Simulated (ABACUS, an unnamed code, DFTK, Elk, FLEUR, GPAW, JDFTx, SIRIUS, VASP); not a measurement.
## One calculation of W, 10 ways

```
CELL_PARAMETERS angstrom
-1.58234 1.58234 1.58234
1.58234 -1.58234 1.58234
1.58234 1.58234 -1.58234
ATOMIC_POSITIONS crystal
W 0.00000 0.00000 0.00000
```

Alike in all runs: task equation of state; functional PBEsol; k mesh 12 × 12 × 12; occupations fermi-dirac, width 0.05 eV; no spin polarisation; no spin-orbit coupling.

```csv
program and potentials,plane-wave cutoff (eV),notes,equilibrium volume (Å³/atom),bulk modulus (GPa)
"Elk, all-electron APW+lo, large basis",-,-,15.70,315.4
"SIRIUS, all-electron FP-LAPW, apw+lo standard",-,-,?,?
"ABACUS, PseudoDojo NC SR 0.4.1 PBEsol standard, plane waves",1007,-,15.71,316.9
"FLEUR, all-electron, FLAPW",-,-,15.70,315.5
"SIRIUS, PseudoDojo 0.4.1 PBEsol standard (scalar relativistic)",1030,-,15.71,317.0
"VASP, PBE PAW files W_sv, 520 eV",520,potentials made for PBE,15.73,319.7
"unnamed code, all-electron LAPW, scalar-relativistic",-,-,15.70,315.6
"GPAW, PAW data sets generated for this functional",600,-,15.68,317.9
"JDFTx, PseudoDojo-SR-PBEsol-0.4.1-standard with smoothed tails",1007,-,15.71,317.0
"DFTK, PseudoDojo SR PBEsol 0.4.1 standard (PBEsol)",1007,-,15.71,316.9
```

Task: Estimate from the other rows what the run with SIRIUS, all-electron FP-LAPW, apw+lo standard gave.

Result: Equilibrium volume 15.69 Å³/atom; bulk modulus 315.4 GPa. The other rows, which needn't bracket it: equilibrium volume 15.68 to 15.73; bulk modulus 315.4 to 319.7.

Cost: PBEsol equation of state in ABACUS, 38 s on 4 MPI ranks. The hosts were shared, so the times are rough.
